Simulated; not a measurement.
**CsCuO, a database entry at a rescaled volume**

```xyz
6
Lattice="-5.1539 0.0000 0.0000 0.0000 -5.1874 2.9889 0.0000 5.1874 2.9889" Properties=species:S:1:pos:R:3 pbc="T T T"
O    -3.8655    3.8086    2.9937
O    -1.2885   -3.8086    2.9937
Cs   -3.8655   -1.7896    2.9889
Cs   -1.2885    1.7896    2.9889
Cu    0.0000    0.0000    0.0371
Cu   -2.5770    0.0000    0.0371
```

Single point with PBE, with U_eff = 5.24 eV on Cu d (all-electron-ortho-atomic projectors), no spin polarisation. Cutoff 420 eV, PAW datasets, 5×5×5 Γ-centred k mesh, fermi-dirac filling (width 0.1 eV).

Is the cell too large or too small?

The pressure is -0.5 GPa (compression positive), so with the atoms held at these fractions the cell would first shrink. The principal stresses -1.5, -0.9, 0.9 GPa differ, so its shape would change too.

Which orbitals make up the band edges?

Within 0.7 eV of the edges, the states project mainly on O p (63 %) and Cu d (28 %) below the gap and on Cs s (54 %) and O p (12 %) above it.

Which atom feels the largest force, and which way?

The largest is on O2 (and as large on other atoms): 0.45 eV/Å, components (0.00, -0.44, 0.06). It makes 43° with the line to a nearest neighbour, Cu5 at 1.89 Å, pointing towards it.

What do density and ELF say about some of the short contacts?

O–Cu at 1.89 Å: least valence density 0.76 e/Å³ and ELF 0.24 there. Cs–O at 3.01 Å: least valence density 0.13 e/Å³ and ELF 0.07 there, a closed-shell (ionic or weak) contact. These are pseudo-fields; inside the PAW spheres they differ from the all-electron ones.

Give the Bader charges.

Bader charges in e: Cs +0.80, Cu +0.34, O -1.14. In the mean Cs gives up most and O takes most.

Is there a gap, and of what kind?

The gap is 1.61 eV, direct at the points sampled. A semilocal functional usually gives too small a gap.

Origin: a database entry at a rescaled volume.

The run behind this (6 atoms in its input) needed 91 s of wall time on one thread (processor not recorded). The program was a development build.
